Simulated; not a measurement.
NaCuO2: settings compared

input.yaml:

```yaml
crystal:
  lattice:
    - [6.44426952, 0.0, 0.0]
    - [0.0, 2.78765998, 0.0]
    - [3.16756667, 0.0, -5.32061141]
  atoms:
    - { symbol: Na, position: [0.0, 0.5, 0.5] }
    - { symbol: Na, position: [0.5, 0.0, 0.5] }
    - { symbol: O, position: [0.3334, 0.0, 0.2227] }
    - { symbol: O, position: [0.8334, 0.5, 0.2227] }
    - { symbol: O, position: [0.1666, 0.5, 0.7773] }
    - { symbol: O, position: [0.6666, 0.0, 0.7773] }
    - { symbol: Cu, position: [0.0, 0.0, 0.0] }
    - { symbol: Cu, position: [0.5, 0.5, 0.0] }
kpoints:
  mp_grid: { grid: [3, 6, 4], shift: [0, 0, 0] }
magnetization:
  spin_polarized: true
scf:
  occupations: { method: fermi_dirac, width: 0.0234 }
hamiltonian:
  pseudopotentials: { kind: paw }
  xc: r2scan
  hubbard:
    projectors: all-electron-ortho-atomic
    sites:
      - { species: Cu, l: d, u_eff: 3.0 }
      - { species: O, l: p, u_eff: 1.77 }
basis:
  ecutwfc: 500
output:
  forces: true
  stress: true
  eigenvalues: true
```

Run with:

```bash
dft run input.yaml --threads 1 --pin off --max-ram 2560MiB --backend cpu --events-out ev --progress --plain --runs-dir out
```

Origin of the cell: a database entry, scaled a little.

Output of this run (shortened):

```
Na: projections on atomic orbitals take those of the free atom [He] 2s2 2p6 3s1, of charge +0.00 (hamiltonian.pseudopotentials.projection_atoms); the dataset's partial waves leave at most 1.8 […]
O: projections on atomic orbitals take those of the free atom [He] 2s2 2p4, of charge +0.00 (hamiltonian.pseudopotentials.projection_atoms); the dataset's partial waves leave at most 1.9e-8 o […]
Cu: projections on atomic orbitals take those of the free atom [Ne] 3s2 3p6 3d10 4s1, of charge +0.00 (hamiltonian.pseudopotentials.projection_atoms); the dataset's partial waves leave at mos […]
band count auto-derived: 49 (N_el = 80.0; filled up to band 40; 48 by the electrons, moments and atoms)
Pseudopotentials: kind: paw
Pseudopotential: Na, paw, valence charge 9, recommended cutoff 500 eV (meta_gga), Na.paw
Pseudopotential: O, paw, valence charge 6, recommended cutoff 500 eV (meta_gga), O.paw
Pseudopotential: Cu, paw, valence charge 19, recommended cutoff 500 eV (meta_gga), Cu.paw
Functional definition: r2SCAN
  exchange = r2scan_x(k0 = k0, k1 = k1, a1 = a1)
  correlation = r2scan_c
[… 15 lines left out …]
Initial density: superposition of atomic densities (chi_scale 0.1, normalization cell, long waves kept (reshape's long-wave potential 0.06 eV rms))
Functional: x = r2scan, c = r2scan; τ floored in thin density (d = 2e-4 eV/Å³)
SCF iter   1: F=—  HF=-18507.802130 eV  Δρ=4.37e-2  dr2=4.88e0  dr2_τ=3.09e-2  dr2_m=0.00e0  M=0.000 μB ∫|m|=0.000 μB
SCF iter   2: F=—  HF=-18507.324754 eV  Δρ=2.95e-2  dr2=2.43e0  dr2_τ=2.70e-2  dr2_m=0.00e0  M=0.000 μB ∫|m|=0.000 μB  defer=92
SCF iter   3: F=—  HF=-18503.475037 eV  Δρ=8.16e-2  dr2=1.01e0  dr2_τ=1.62e-1  dr2_m=4.64e0  M=4.000 μB ∫|m|=4.000 μB  defer=90
SCF iter   4: F=—  HF=-18505.810384 eV  Δρ=4.06e-2  dr2=1.70e-1  dr2_τ=5.22e-2  dr2_m=1.34e0  M=1.254 μB ∫|m|=1.660 μB  defer=87
SCF iter   5: F=—  HF=-18507.763265 eV  Δρ=4.90e-2  dr2=1.08e0  dr2_τ=3.30e-2  dr2_m=1.28e0  M=0.023 μB ∫|m|=0.683 μB  defer=158
[… 7 lines left out …]
SCF iter  13: F=—  HF=-18508.532993 eV  Δρ=6.48e-5  dr2=9.74e-6  dr2_τ=4.26e-8  dr2_m=0.00e0  M=0.000 μB ∫|m|=0.000 μB  defer=88
SCF iter  14: F=—  HF=-18508.532998 eV  Δρ=1.05e-4  dr2=2.82e-5  dr2_τ=2.21e-7  dr2_m=0.00e0  M=0.000 μB ∫|m|=0.000 μB  defer=89  recentre
SCF iter  15: F=—  HF=-18508.532995 eV  Δρ=7.67e-5  dr2=1.50e-5  dr2_τ=5.49e-8  dr2_m=0.00e0  M=0.000 μB ∫|m|=0.000 μB  defer=89
SCF iter  16: F=—  HF=-18508.532992 eV  Δρ=7.14e-6  dr2=1.63e-7  dr2_τ=1.26e-9  dr2_m=0.00e0  M=0.000 μB ∫|m|=0.000 μB  defer=89
SCF iter  17: F=-18508.532992 eV  HF=-18508.532992 eV  Δρ=1.97e-6  dr2=1.39e-8  dr2_τ=1.78e-10  dr2_m=0.00e0  M=0.000 μB ∫|m|=0.000 μB
SCF 1 converged in 17 iterations: F = -18508.532992 eV  dr2 = 1.39e-8
SCF converged after 17 iterations
Magnetization: 0.0000 μB (40.0000 up, 40.0000 down)
Absolute magnetization: 0.0000 μB (∫|ρ↑−ρ↓|)
Spin contamination: 0.0000 ħ² per cell (⟨S²⟩ above its minimum at these occupations)
Per-site moments (μB) at R_I (Å): [(0.0, 0.987666), (0.0, 0.987666), (0.0, 0.769765), (0.0, 0.769765), (0.0, 0.769765), (0.0, 0.769765), (0.0, 0.769765), (0.0, 0.769765)]
Free energy (F): -18508.532992 eV
Harris-Foulkes:  -18508.532992 eV  (|F-HF|=5.35e-10)
Internal energy: -18508.532992 eV  (E = F + TS)
E sigma→0 (E₀):  -18508.532992 eV
Fermi energy:    5.674232 eV
--- Per-component energies (eV) ---
  E_band       = -1628.691420
  E_kinetic    = 1533.337132
  E_local      = -14787.693195  (includes V_loc(G=0)·N_el)
  E_nonlocal   = 1189.334851
  E_hartree    = 6192.949708
  E_xc         = -533.775648
  E_vxc        = -781.383604  (∫ρ·V_xc dr)
  E_hubbard    = 4.191495  (on-site DFT+U / exact-exchange correction)
  E_vhub       = -37.164272  (the Hubbard potential's part of the band-sum identity)
  E_paw        = -4505.328542  (= ΣΔE_a)
  E_vpaw       = -1186.218578  (= ΣTr[D̂ρ^β])
  E_aug_tail   = 0.004304  (compensation charges beyond the density's cutoff)
  E_vtau       = 55.183671  (kinetic-family band-sum trace: ∫τ·v_τ [+ j·A + Jᵃ·Aᵃ] dr)
  E_ewald      = -7600.770583
  E_core_change = -0.782514  (= ΣΔE_core)
[… 8 lines left out …]
  atom   5  O     -0.227110    -0.000000    -0.571925
  atom   6  O     -0.227110    -0.000000    -0.571925
  atom   7  Cu     0.000000     0.000000     0.000000
  atom   8  Cu     0.000000    -0.000000     0.000000
  max |Σ_I F_I| component: 8.33e-17 eV/Å
--- Stress (GPa, compression-positive) ---
       -3.293733       0.000000      -2.163385
        0.000000     -10.311193       0.000000
       -2.163387       0.000000      -8.501040
  P = ⅓ Tr σ = -7.3687 GPa (-73.687 kbar)
Occupation matrices written to <dir>
```

The same input was run again with these changes:

1. `scf.occupations.method` fermi_dirac → cold; `scf.occupations.width` 0.0234 → 0.2
2. `basis.ecutwfc` 500 → "600 eV"
3. `scf.initial_density.chi_scale` default → 0.0; `scf.mixing.preconditioner` default → kerker_dos; `hamiltonian.dispersion` default → d4
4. `accuracy` default → medium

```
 run        end  SCF iterations  P (GPa)  max force component (eV/Å)  moment (μB)  ΔE(σ→0) (meV/atom)
base  converged              17    -7.37                       0.572         0.00                   0
   1  converged              17    -7.37                       0.572         0.00                0.00
   2  converged              17    -7.37                       0.573         0.00               -1.80
   3  converged              18    -8.13                       0.570         0.00                   –
   4  converged              17    -7.37                       0.572         0.00                0.00
```

Energies are compared only where functional, datasets, charge and starting cell are the same.

Caveats of the base run: spin is on but no moment was typed.

Run 1: wide smearing.

Time of the base run: 24 s on 1 thread of Intel(R) Xeon(R) 6975P-C (Granite Rapids), with other jobs on the host, peak memory 0.9 GiB, from the program's own first density.
